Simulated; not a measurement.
The calculation used DFT PBE, scalar-relativistic, plane waves, PAW.

Structure of Na₂Au:

```
Na Au
1.0
    -3.68135    3.68135    2.85247
     3.68135   -3.68135    2.85247
     3.68135    3.68135   -2.85247
Na Au
4 2
Cartesian
  4.9521 1.2708 0.0000
  2.4106 1.2708 2.8525
  -1.2708 2.4106 2.8525
  1.2708 2.4106 0.0000
  0.0000 0.0000 4.2787
  0.0000 0.0000 1.4262
```

Plane waves to 420 eV, a k mesh through Γ of 8×8×8 on the computed 6-atom cell and Gaussian smearing (0.10 eV); no spin polarisation.

Levels along Γ–X–M–Γ–Z | Z0–M | X–P–N–Γ, in eV from the Fermi level, sorted by energy at each point. Points in fractions of the primitive reciprocal vectors: Γ (0.000 0.000 0.000), X (0.000 0.000 0.500), M (-0.500 0.500 0.500), Z (0.400 0.400 -0.400), Z0 (-0.400 0.600 0.400), P (0.250 0.250 0.250), N (0.000 0.500 0.000).
```tsv
point	k (1/Å, with 2π)	band 34	band 35	band 36	band 37	band 38	band 39	band 40
Γ	0.000	-2.89	-2.89	0.74	0.88	0.88	1.35	1.72
-	0.086	-2.89	-2.89	0.23	0.90	1.31	1.32	1.67
-	0.172	-2.89	-2.89	-0.36	0.97	1.25	1.56	1.70
-	0.259	-2.89	-2.89	-0.94	1.05	1.19	1.46	1.98
-	0.345	-2.89	-2.89	-1.46	1.00	1.28	1.38	1.96
-	0.431	-2.89	-2.89	-1.91	0.92	1.32	1.42	1.82
-	0.517	-2.89	-2.89	-2.23	0.86	1.29	1.53	1.74
X	0.603	-2.89	-2.89	-2.35	0.84	1.28	1.58	1.71
-	0.690	-2.89	-2.89	-2.31	0.79	1.19	1.29	1.87
-	0.776	-2.89	-2.89	-2.21	0.68	0.73	1.04	2.02
-	0.862	-2.89	-2.89	-2.04	0.14	0.54	0.92	1.47
-	0.948	-2.89	-2.89	-1.83	-0.40	0.39	0.84	0.95
-	1.034	-2.89	-2.89	-1.58	-0.84	0.28	0.49	0.78
-	1.121	-2.89	-2.89	-1.35	-1.14	0.13	0.20	0.75
M	1.207	-2.89	-2.89	-1.24	-1.24	-0.03	0.17	0.74
-	1.329	-2.89	-2.89	-1.31	-1.17	0.23	0.27	0.76
-	1.451	-2.89	-2.89	-1.35	-0.95	0.38	0.83	0.97
-	1.573	-2.89	-2.89	-1.23	-0.61	0.60	0.95	1.84
-	1.694	-2.89	-2.89	-0.95	-0.19	0.87	1.13	2.67
-	1.816	-2.89	-2.89	-0.50	0.27	1.12	1.37	2.50
-	1.938	-2.89	-2.89	0.09	0.69	1.29	1.61	1.65
Γ	2.060	-2.89	-2.89	0.74	0.88	0.88	1.35	1.72
-	2.186	-2.97	-2.97	0.11	0.80	0.98	0.98	2.41
-	2.312	-3.19	-3.19	-1.18	0.94	1.25	1.25	1.86
-	2.438	-3.48	-3.48	-2.30	1.15	1.15	1.20	1.63
-	2.564	-3.80	-3.79	-3.11	0.55	0.55	1.10	1.56
-	2.690	-3.78	-3.65	-3.46	-0.01	-0.01	0.68	2.05
-	2.816	-3.48	-3.48	-2.72	-0.50	-0.50	0.35	2.67
Z	2.942	-3.18	-3.18	-1.65	-0.90	-0.90	0.13	2.73
Z0	2.942	-3.18	-3.18	-1.65	-0.90	-0.90	0.13	2.73
-	2.973	-3.11	-3.11	-1.37	-0.98	-0.98	0.09	2.40
-	3.004	-3.05	-3.05	-1.08	-1.06	-1.06	0.05	2.08
-	3.036	-3.00	-3.00	-1.12	-1.12	-0.79	0.02	1.76
-	3.067	-2.95	-2.95	-1.17	-1.17	-0.51	0.00	1.45
-	3.099	-2.92	-2.92	-1.21	-1.21	-0.22	-0.01	1.15
-	3.130	-2.90	-2.90	-1.24	-1.24	-0.02	0.04	0.88
M	3.162	-2.89	-2.89	-1.24	-1.24	-0.03	0.17	0.74
X	3.162	-2.89	-2.89	-2.35	0.84	1.28	1.58	1.71
-	3.240	-2.95	-2.92	-2.29	0.19	1.54	1.62	1.95
-	3.319	-3.10	-3.01	-2.13	-0.60	1.18	1.75	2.80
-	3.398	-3.27	-3.15	-1.94	-1.38	0.75	1.95	3.12
-	3.476	-3.46	-3.32	-2.10	-1.71	0.32	2.21	3.33
-	3.555	-3.59	-3.51	-2.77	-1.45	-0.09	2.52	3.56
-	3.634	-3.73	-3.71	-3.35	-1.16	-0.48	2.87	3.62
P	3.712	-3.86	-3.64	-3.64	-0.84	-0.84	3.23	3.23
-	3.773	-3.86	-3.64	-3.64	-0.81	-0.81	3.08	3.08
-	3.834	-3.86	-3.66	-3.66	-0.71	-0.71	2.73	2.73
-	3.895	-3.86	-3.68	-3.68	-0.57	-0.57	2.32	2.32
-	3.956	-3.86	-3.71	-3.71	-0.38	-0.38	1.91	1.91
-	4.017	-3.86	-3.73	-3.73	-0.16	-0.16	1.53	1.53
-	4.078	-3.86	-3.75	-3.75	0.06	0.06	1.22	1.22
N	4.139	-3.86	-3.75	-3.75	0.16	0.16	1.08	1.08
-	4.239	-3.73	-3.70	-3.35	0.01	0.40	0.96	1.25
-	4.338	-3.54	-3.52	-2.69	-0.06	0.72	0.88	1.48
-	4.438	-3.34	-3.33	-1.94	-0.06	0.83	1.13	1.74
-	4.537	-3.16	-3.16	-1.13	0.03	0.83	1.59	2.02
-	4.637	-3.02	-3.02	-0.27	0.20	0.85	1.76	2.09
-	4.736	-2.92	-2.92	0.46	0.61	0.87	1.25	2.40
Γ	4.836	-2.89	-2.89	0.74	0.88	0.88	1.35	1.72
```

Spin-orbit coupling is left out, which matters for the bands of heavy elements.

A run of the PBE single point behind this (6 atoms in its input) took 50 s of wall time on one thread of AMD EPYC 9R45 (Zen 5), with a peak memory of 1 GiB. The command was `dft run input.yaml --threads 1 --pin off --max-ram 2560MiB --backend cpu --events-out ev --progress --plain --runs-dir out`. The host was shared, and the program was a development build.
